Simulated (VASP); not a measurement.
Here is a VASP 6.6.1 calculation.

The input INCAR:

```
PREC     = Accurate       # precision mode
ENCUT    = 520            # plane-wave cutoff, eV
EDIFF    = 1E-7           # SCF threshold, eV
ISMEAR   = 0              # smearing method
SIGMA    = 0.1            # smearing width, eV
LREAL    = False          # projectors in reciprocal space
LASPH    = True           # aspherical terms in the spheres
NELM     = 100            # most SCF steps
ALGO     = Normal         # electronic algorithm
ISIF     = 2              # what is computed and relaxed
LWAVE    = False          # write WAVECAR
LCHARG   = False          # write CHGCAR
GGA      = PE             # functional
NBANDS   = 20             # bands
```

File KPOINTS:

```
Automatic mesh
0
Gamma
  14 14 14
```

File POSCAR:

```
TiRh
1.0
    2.9931172336      0.0000000000      0.0000000000
    0.0000000000      2.9931172336      0.0000000000
    0.0000000000      0.0000000000      2.9931172336
Ti Rh
1 1
Direct
    0.5000000000      0.5000000000      0.5000000000
    0.0000000000      0.0000000000      0.0000000000
```

Potentials or basis: VASP PAW PBE potentials, release 64 (Ti_sv, Rh_pv).

Run with:

```console
$ cat potpaw_PBE.64/Ti_sv/POTCAR potpaw_PBE.64/Rh_pv/POTCAR > POTCAR
$ mpirun -np 1 vasp_std > vasp.out
```

Question: Estimate the pressure.

Answer: 27.4 GPa.

Question: Predict the band gap on the k mesh.

Answer: None (metal or under the smearing width).

Caveat: so large a pressure means that the cell lies far from this level's equilibrium, or that cutoff or potentials fall short.

Timing: the PBE single point behind this (2 atoms in its input) took 25 s of wall time on one MPI rank of Intel Xeon Platinum 8488C (Sapphire Rapids). The host was shared, so the time is rough.
